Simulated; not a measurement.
## Band structure of GdTl

```xyz
2
Lattice="3.8136 0.0000 0.0000 0.0000 3.8136 0.0000 0.0000 0.0000 3.8136" Properties=species:S:1:pos:R:3 pbc="T T T"
Gd    0.0000    0.0000    0.0000
Tl    1.9068    1.9068    1.9068
```

Atom numbers follow the list: Gd1, Tl2.

Structure from Materials Project entry mp-19966 (possibly hypothetical), not relaxed further.

Semilocal functionals without a Hubbard term describe localised f shells poorly; where the shell is localised, the real material differs.

The magnetic state is the one reached from the start moments; no search over orders was made, so it needn't be the ground state.

No spin–orbit coupling, which matters for the heavy atoms here.

Level of theory: DFT, LDA, all-electron LAPW, scalar-relativistic.

Settings: a Γ-centred 10×10×10 k mesh, Fermi–Dirac smearing of 0.05 eV, basis error target 0.5 meV/atom, spin-polarised from start moments Gd1 7 μB, ending with a cell moment of 7.19 μB.

Points in fractions of the reciprocal vectors of this cell: Γ (0, 0, 0), X (0, 0.5, 0), M (0.5, 0.5, 0), R (0.5, 0.5, 0.5). The path joins them by straight lines in the order Γ–X–M–Γ–R–X–R–M; legs that retrace an earlier one aren't tabulated. Energies are in eV from the Fermi level.

Problem. Metal or insulator at this level of theory?

Solution. No gap opens: metallic or semimetallic.

Problem. Tabulate bands 29 to 35 of the spin-down channel, counted from the lowest band of the run, along the path.

Solution. 
```json
{"k (1/Å)": "0.00", "point": "Γ", "band 29": "-8.71", "band 30": "0.27", "band 31": "0.27", "band 32": "0.27", "band 33": "0.33", "band 34": "0.33", "band 35": "0.33"}
{"k (1/Å)": "0.12", "point": "", "band 29": "-8.64", "band 30": "0.20", "band 31": "0.27", "band 32": "0.27", "band 33": "0.32", "band 34": "0.34", "band 35": "0.34"}
{"k (1/Å)": "0.24", "point": "", "band 29": "-8.44", "band 30": "-0.17", "band 31": "0.28", "band 32": "0.28", "band 33": "0.31", "band 34": "0.32", "band 35": "0.34"}
{"k (1/Å)": "0.35", "point": "", "band 29": "-8.12", "band 30": "-0.92", "band 31": "0.30", "band 32": "0.30", "band 33": "0.30", "band 34": "0.32", "band 35": "0.35"}
{"k (1/Å)": "0.47", "point": "", "band 29": "-7.71", "band 30": "-1.84", "band 31": "0.29", "band 32": "0.31", "band 33": "0.33", "band 34": "0.33", "band 35": "0.37"}
{"k (1/Å)": "0.59", "point": "", "band 29": "-7.23", "band 30": "-2.74", "band 31": "0.29", "band 32": "0.31", "band 33": "0.36", "band 34": "0.36", "band 35": "0.39"}
{"k (1/Å)": "0.71", "point": "", "band 29": "-6.79", "band 30": "-3.45", "band 31": "0.29", "band 32": "0.31", "band 33": "0.37", "band 34": "0.37", "band 35": "0.40"}
{"k (1/Å)": "0.82", "point": "X", "band 29": "-6.58", "band 30": "-3.75", "band 31": "0.29", "band 32": "0.31", "band 33": "0.37", "band 34": "0.37", "band 35": "0.40"}
{"k (1/Å)": "0.94", "point": "", "band 29": "-6.57", "band 30": "-3.66", "band 31": "0.26", "band 32": "0.31", "band 33": "0.36", "band 34": "0.38", "band 35": "0.38"}
{"k (1/Å)": "1.06", "point": "", "band 29": "-6.55", "band 30": "-3.40", "band 31": "0.17", "band 32": "0.31", "band 33": "0.34", "band 34": "0.35", "band 35": "0.38"}
{"k (1/Å)": "1.18", "point": "", "band 29": "-6.51", "band 30": "-2.98", "band 31": "-0.05", "band 32": "0.31", "band 33": "0.32", "band 34": "0.32", "band 35": "0.40"}
{"k (1/Å)": "1.29", "point": "", "band 29": "-6.46", "band 30": "-2.45", "band 31": "-0.36", "band 32": "0.29", "band 33": "0.31", "band 34": "0.32", "band 35": "0.41"}
{"k (1/Å)": "1.41", "point": "", "band 29": "-6.39", "band 30": "-1.85", "band 31": "-0.67", "band 32": "0.27", "band 33": "0.30", "band 34": "0.32", "band 35": "0.40"}
{"k (1/Å)": "1.53", "point": "", "band 29": "-6.34", "band 30": "-1.28", "band 31": "-0.90", "band 32": "0.26", "band 33": "0.30", "band 34": "0.32", "band 35": "0.39"}
{"k (1/Å)": "1.65", "point": "M", "band 29": "-6.32", "band 30": "-0.99", "band 31": "-0.99", "band 32": "0.26", "band 33": "0.32", "band 34": "0.32", "band 35": "0.35"}
{"k (1/Å)": "1.81", "point": "", "band 29": "-6.37", "band 30": "-1.38", "band 31": "-0.93", "band 32": "0.27", "band 33": "0.30", "band 34": "0.32", "band 35": "0.39"}
{"k (1/Å)": "1.98", "point": "", "band 29": "-6.58", "band 30": "-1.79", "band 31": "-0.76", "band 32": "0.28", "band 33": "0.30", "band 34": "0.32", "band 35": "0.39"}
{"k (1/Å)": "2.15", "point": "", "band 29": "-7.04", "band 30": "-1.67", "band 31": "-0.52", "band 32": "0.30", "band 33": "0.30", "band 34": "0.32", "band 35": "0.40"}
{"k (1/Å)": "2.31", "point": "", "band 29": "-7.64", "band 30": "-1.03", "band 31": "-0.24", "band 32": "0.30", "band 33": "0.31", "band 34": "0.32", "band 35": "0.37"}
{"k (1/Å)": "2.48", "point": "", "band 29": "-8.19", "band 30": "-0.22", "band 31": "0.03", "band 32": "0.29", "band 33": "0.31", "band 34": "0.32", "band 35": "0.35"}
{"k (1/Å)": "2.65", "point": "", "band 29": "-8.57", "band 30": "0.20", "band 31": "0.22", "band 32": "0.28", "band 33": "0.32", "band 34": "0.33", "band 35": "0.34"}
{"k (1/Å)": "2.81", "point": "Γ", "band 29": "-8.71", "band 30": "0.27", "band 31": "0.27", "band 32": "0.27", "band 33": "0.33", "band 34": "0.33", "band 35": "0.33"}
{"k (1/Å)": "3.02", "point": "", "band 29": "-8.51", "band 30": "0.20", "band 31": "0.22", "band 32": "0.22", "band 33": "0.32", "band 34": "0.32", "band 35": "0.34"}
{"k (1/Å)": "3.22", "point": "", "band 29": "-7.96", "band 30": "-0.10", "band 31": "0.02", "band 32": "0.02", "band 33": "0.33", "band 34": "0.33", "band 35": "0.35"}
{"k (1/Å)": "3.42", "point": "", "band 29": "-7.24", "band 30": "-0.44", "band 31": "-0.37", "band 32": "-0.37", "band 33": "0.33", "band 34": "0.33", "band 35": "0.37"}
{"k (1/Å)": "3.63", "point": "", "band 29": "-6.52", "band 30": "-0.98", "band 31": "-0.98", "band 32": "-0.34", "band 33": "0.33", "band 34": "0.33", "band 35": "0.35"}
{"k (1/Å)": "3.83", "point": "", "band 29": "-5.82", "band 30": "-1.62", "band 31": "-1.62", "band 32": "-0.44", "band 33": "0.33", "band 34": "0.34", "band 35": "0.34"}
{"k (1/Å)": "4.04", "point": "", "band 29": "-5.07", "band 30": "-2.09", "band 31": "-2.09", "band 32": "-1.49", "band 33": "0.34", "band 34": "0.34", "band 35": "0.34"}
{"k (1/Å)": "4.24", "point": "R", "band 29": "-4.57", "band 30": "-2.26", "band 31": "-2.26", "band 32": "-2.26", "band 33": "0.34", "band 34": "0.34", "band 35": "0.34"}
{"k (1/Å)": "4.41", "point": "", "band 29": "-4.93", "band 30": "-2.16", "band 31": "-2.14", "band 32": "-1.69", "band 33": "0.34", "band 34": "0.34", "band 35": "0.34"}
{"k (1/Å)": "4.57", "point": "", "band 29": "-5.53", "band 30": "-1.98", "band 31": "-1.80", "band 32": "-0.61", "band 33": "0.33", "band 34": "0.34", "band 35": "0.34"}
{"k (1/Å)": "4.74", "point": "", "band 29": "-6.01", "band 30": "-2.00", "band 31": "-1.27", "band 32": "0.08", "band 33": "0.32", "band 34": "0.33", "band 35": "0.34"}
{"k (1/Å)": "4.91", "point": "", "band 29": "-6.32", "band 30": "-2.46", "band 31": "-0.65", "band 32": "0.25", "band 33": "0.32", "band 34": "0.33", "band 35": "0.34"}
{"k (1/Å)": "5.07", "point": "", "band 29": "-6.49", "band 30": "-3.09", "band 31": "-0.06", "band 32": "0.32", "band 33": "0.32", "band 34": "0.34", "band 35": "0.35"}
{"k (1/Å)": "5.24", "point": "", "band 29": "-6.56", "band 30": "-3.57", "band 31": "0.23", "band 32": "0.31", "band 33": "0.36", "band 34": "0.37", "band 35": "0.37"}
{"k (1/Å)": "5.40", "point": "X", "band 29": "-6.58", "band 30": "-3.75", "band 31": "0.29", "band 32": "0.31", "band 33": "0.37", "band 34": "0.37", "band 35": "0.40"}
{"k (1/Å)": "6.57", "point": "R", "band 29": "-4.57", "band 30": "-2.26", "band 31": "-2.26", "band 32": "-2.26", "band 33": "0.34", "band 34": "0.34", "band 35": "0.34"}
{"k (1/Å)": "6.69", "point": "", "band 29": "-4.77", "band 30": "-2.20", "band 31": "-2.20", "band 32": "-1.94", "band 33": "0.34", "band 34": "0.34", "band 35": "0.34"}
{"k (1/Å)": "6.80", "point": "", "band 29": "-5.18", "band 30": "-2.06", "band 31": "-2.06", "band 32": "-1.23", "band 33": "0.34", "band 34": "0.34", "band 35": "0.34"}
{"k (1/Å)": "6.92", "point": "", "band 29": "-5.58", "band 30": "-1.83", "band 31": "-1.83", "band 32": "-0.44", "band 33": "0.34", "band 34": "0.34", "band 35": "0.35"}
{"k (1/Å)": "7.04", "point": "", "band 29": "-5.90", "band 30": "-1.55", "band 31": "-1.55", "band 32": "0.04", "band 33": "0.33", "band 34": "0.33", "band 35": "0.35"}
{"k (1/Å)": "7.16", "point": "", "band 29": "-6.14", "band 30": "-1.28", "band 31": "-1.28", "band 32": "0.20", "band 33": "0.32", "band 34": "0.32", "band 35": "0.35"}
{"k (1/Å)": "7.28", "point": "", "band 29": "-6.28", "band 30": "-1.07", "band 31": "-1.07", "band 32": "0.25", "band 33": "0.32", "band 34": "0.32", "band 35": "0.35"}
{"k (1/Å)": "7.39", "point": "M", "band 29": "-6.32", "band 30": "-0.99", "band 31": "-0.99", "band 32": "0.26", "band 33": "0.32", "band 34": "0.32", "band 35": "0.35"}
```

Time and hardware: the run behind this (2 atoms in its input) took 1.9 min of wall time on one thread of Arm Neoverse V1, with a peak memory of 0.65 GiB. Launch command: `dft run input.yaml --threads 1 --pin off --max-ram 3072MiB --backend cpu --events-out ev --progress --plain --runs-dir out`. The host was shared, and the program was a development build.
